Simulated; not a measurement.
## InGaP2 (R3m) under several functionals

Plane-wave DFT with scalar-relativistic PAW potentials. The same structure was relaxed (cell and atoms, symmetry kept) in separate runs at each level. Whether it is the stable form of this composition wasn't checked. No spin polarisation.

**Question.** How do the levels LDA, PBE, PBEsol, r2SCAN compare?

**Answer.**
| level | cutoff (eV) | k mesh | V (Å³/atom) | a (Å) | c (Å) | gap (eV) | B0 (GPa) |
| --- | --- | --- | --- | --- | --- | --- | --- |
| LDA | 420 | 12×12×12 | 22.133 | 3.964 | 19.517 | 0.68 | – |
| PBEsol | 420 | 12×12×12 | 22.720 | 3.999 | 19.686 | 0.66 | 73 |
| r2SCAN | 500 | 12×12×12 | 22.980 | 4.014 | 19.765 | 1.08 | – |
| PBE | 420 | 12×12×12 | 23.638 | 4.053 | 19.936 | 0.53 | 66 |

The usual order of volumes, LDA < PBEsol < PBE, holds here (22.133, 22.720, 23.638 Å³/atom). As a rule LDA overbinds; PBEsol, built on the gradient expansion of slowly varying densities, lies between LDA and PBE; PBE's stronger gradient term for exchange weakens bonds. r2SCAN lies 2.8 % under PBE in volume. B0 goes from 73.2 to 65.6 GPa as the volume grows by 4.0 %; on one curve with B' = 4.6 the volume alone, B ∝ V^(−B'), would give 61.1 GPa, and the rest of the difference is the functional's own stiffness. Each gap belongs to its own cell, so it mixes the functional's effect with that of the volume; gaps are the least found on the k mesh or on a band path.

Timing: 11 of the runs behind this (inputs of 4 atoms) took 58 s to 4 min of wall time each (median 2.8 min), on 1 to 2 threads of various AMD EPYC, Arm Neoverse and Intel Xeon processors. Among them: PBE cell relaxation, 58 s on 2 threads; PBE fixed-volume relaxation (4 runs), 2.2 to 4 min each on one thread. The times give a sense of scale, and aren't a controlled comparison. The hosts were shared, so the times are rough. The program was a development build.
